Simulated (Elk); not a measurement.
# Band structure of CrNi

```
Cr Ni
1.0
     1.24449    0.71851    4.14780
    -1.24449    0.71851    4.14780
     0.00000   -1.43702    4.14780
Cr Ni
1 1
Direct
  0.00000 0.00000 0.00000
  0.50000 0.50000 0.50000
```

Atoms are numbered in the order listed.

The cell is the one relaxed in the Materials Project (mp-1226232), not relaxed further here; entries there can be hypothetical.

Spin polarisation is left out, and whether a magnetic state lies lower isn't shown here.

All numbers below come from Elk 11.2.3 with local patches, DFT, PBE, all-electron APW+lo, Dirac cores, scalar-relativistic bands.

Settings: a Γ-centred 15×15×15 k mesh, Fermi–Dirac smearing of 0.0816 eV, R·Kmax = 8 on the mean sphere radius, lmax = 10, no spin polarisation; no run of a second program bears this one out, and levels, gaps and moments can depend on Elk's basis and start.

Points in fractions of the reciprocal vectors of this cell: Γ (0, 0, 0), T (0.5, 0.5, 0.5), H2 (0.813, 0.187, 0.5), H0 (0.5, -0.187, 0.187), L (0.5, 0, 0), S0 (0.343, -0.343, 0), S2 (0.657, 0, 0.343), F (0.5, 0, 0.5). The path joins them by straight lines in the order Γ–T–H2–H0–L–Γ–S0–S2–F; legs that retrace an earlier one aren't tabulated. Energies are in eV from the Fermi level.

Is there a gap?

none: bands cross the Fermi level, a metal.

List the levels between -14 and 8 eV at the symmetry points.


Γ: -8.66, -4.63, -2.08 (×2), -1.80, -1.53 (×2), -0.23, 0.02 (×2), 1.68 (×2), 7.50
T: -6.88, -5.93, -2.75, -1.97 (×2), -1.69, -1.16 (×2), -0.32 (×2), 1.40 (×2)
H2: -3.52, -3.46, -3.18, -3.03, -2.39, -1.17, -0.47, -0.15, 0.20, 1.32, 5.45, 6.60, 7.90
H0: -3.52, -3.46, -3.18, -3.03, -2.39, -1.17, -0.47, -0.15, 0.20, 1.32, 5.45, 6.60, 7.90
L: -3.95, -3.60, -3.34, -2.94, -2.27, -1.51, -1.08, -0.27, 0.70, 2.77, 2.88, 4.47
S0: -3.52, -3.28, -3.15, -3.11, -2.46, -1.24, -0.43, -0.15, 0.19, 1.24, 5.56, 6.63, 8.00
S2: -3.52, -3.28, -3.15, -3.11, -2.46, -1.24, -0.43, -0.15, 0.19, 1.24, 5.56, 6.63, 8.00
F: -4.77, -4.52, -3.97, -1.94, -1.80, -0.28, 0.04, 0.26, 1.40, 1.66, 2.77, 3.01, 7.55

Time and hardware: the Elk run behind this (2 atoms in its input) took 4.9 min of wall time on one thread of Arm Neoverse N1. Launch command: `OMP_NUM_THREADS=1 elk`. The host was shared with other jobs, which can slow a run.
